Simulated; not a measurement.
# Gd2CdPd2: the cost of one run

Computed with an electronic-structure code (DFT PBE, scalar-relativistic, plane waves, PAW, unless a step's input says otherwise).

2 further runs of the same task are left out: 1 that didn't finish, 1 set aside as unsound or not needed.

### Step 1. The structure to begin with

Symmetry: P4/mbm, No. 127, tetragonal system. The conventional cell has a = 7.728 Å, b = 7.728 Å, c = 3.941 Å, α = 90.00°, β = 90.00°, γ = 90.00°. Cd (site symmetry 4/m) is surrounded by 4 Pd at 3.02 Å. Pd (site symmetry m2m) has 1 Pd at 2.88 Å and 6 Gd at 2.94 to 3.06 Å and 2 Cd at 3.02 Å as nearest neighbours. Around Gd (site symmetry m2m) lie 6 Pd at 2.94 to 3.06 Å.

Structure file:

```cif
data_structure
_symmetry_space_group_name_H-M 'P4/mbm'
_symmetry_Int_Tables_number 127
_cell_length_a 7.7282
_cell_length_b 7.7282
_cell_length_c 3.9413
_cell_angle_alpha 90.000
_cell_angle_beta 90.000
_cell_angle_gamma 90.000
_cell_volume 235.39
loop_
_atom_site_label
_atom_site_type_symbol
_atom_site_symmetry_multiplicity
_atom_site_Wyckoff_symbol
_atom_site_fract_x
_atom_site_fract_y
_atom_site_fract_z
_atom_site_occupancy
Cd1 Cd 2 a 0.00000 0.00000 0.00000 1
Pd1 Pd 4 g 0.36810 0.13190 0.00000 1
Gd1 Gd 4 h 0.33199 0.83199 0.50000 1
```

Starting moments: Gd 7.00 μB.

### Step 2. The first run (PBE, 4×4×4 mesh)

input.yaml

```yaml
crystal:
  lattice:
    - [7.728160155, 0.0, 0.0]
    - [0.0, 7.728160155, 0.0]
    - [0.0, 0.0, 3.9413122441]
  atoms:
    - { symbol: Cd, position: [0.0, 0.0, 0.0] }
    - { symbol: Cd, position: [0.5, 0.5, 0.0] }
    - { symbol: Pd, position: [0.3680996852, 0.1319003148, 0.0] }
    - { symbol: Pd, position: [0.8680996852, 0.3680996852, 0.0] }
    - { symbol: Pd, position: [0.1319003148, 0.6319003148, 0.0] }
    - { symbol: Pd, position: [0.6319003148, 0.8680996852, 0.0] }
    - { symbol: Gd, position: [0.331992826, 0.831992826, 0.5], spin: 7.0 }
    - { symbol: Gd, position: [0.831992826, 0.668007174, 0.5], spin: 7.0 }
    - { symbol: Gd, position: [0.168007174, 0.331992826, 0.5], spin: 7.0 }
    - { symbol: Gd, position: [0.668007174, 0.168007174, 0.5], spin: 7.0 }
basis:
  ecutwfc: 420
kpoints:
  mp_grid: { grid: [4, 4, 4] }
hamiltonian:
  xc: pbe
scf:
  occupations: { method: gaussian, width: 0.1 }
  lower_state_search: "off"
output:
  forces: true
  stress: true
  eigenvalues: true
  populations: true
  hubbard: { sites: [{ species: Gd, l: f }] }
magnetization:
  spin_polarized: true
```

Launch:

```
$ dft run input.yaml --threads 8 --pin off --max-ram 14336MiB --backend cpu --events-out ev --progress --plain --runs-dir out
```

**Question.** How long does this run take on 8 threads of Intel Xeon 6975P-C (Granite Rapids), shared host, and how much memory does it need?

About 14 s, with a peak of 2 GiB.
